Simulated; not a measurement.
NaHg2: strain energy, fitted

NaHg2, P6/mmm, a = 5.052 Å, c = 3.157 Å. The structure is a COD entry; whether it is the stable form wasn't checked. The program: PBEsol, PAW, 420 eV, Γ-centred 12×12×16 mesh on 3 atoms, Gaussian smearing 0.10 eV; no spin polarisation. Series: biaxial strain in the a-b plane, c and atoms relaxed; x is the strain in per cent. y is the free energy over the unstrained cell, V0 = 23.260 Å³/atom.

| x (%) | y (meV/atom) |
| --- | --- |
| -4.5 | 26.30 |
| -3.0 | 10.35 |
| -1.5 | 2.20 |
| 0.0 | 0.00 |
| 1.5 | 2.72 |
| 3.0 | ? |
| 4.5 | 22.57 |

Problem. Fit y = c2 x² + c3 x³ to the other rows, turn c2 into a modulus, and predict the missing energy.

Solution. Least squares on the rows shown. y = 1.1953 x² − 0.018844 x³. In eV per unit strain² c2 is 11.95; M is the biaxial modulus (E = M V0 ε²): 11.95 × 160.2 / (23.260) = 82 GPa. With a term in x⁴ added, the coefficient of x² becomes 1.016, 15 % less, which shows how far this figure hangs on the form. At x = 3.0 the fit asked for gives 10.25 meV/atom. The run gave 10.56 meV/atom, so the fit is 0.31 meV/atom too low, within the rms miss on the fitted rows (0.51 meV/atom).

Spin–orbit coupling is left out, which can shift energies with elements as heavy as these.

Wall time of the runs with 3 atoms in the input, where recorded: PBEsol single point, 17 s on one thread of Arm Neoverse V1; PBEsol cell relaxation (6 runs), 32 to 74 s each on one thread of Intel Xeon Platinum 8259CL (Skylake/Cascade Lake). This isn't a like-for-like benchmark. The hosts were shared, and the program was a development build.
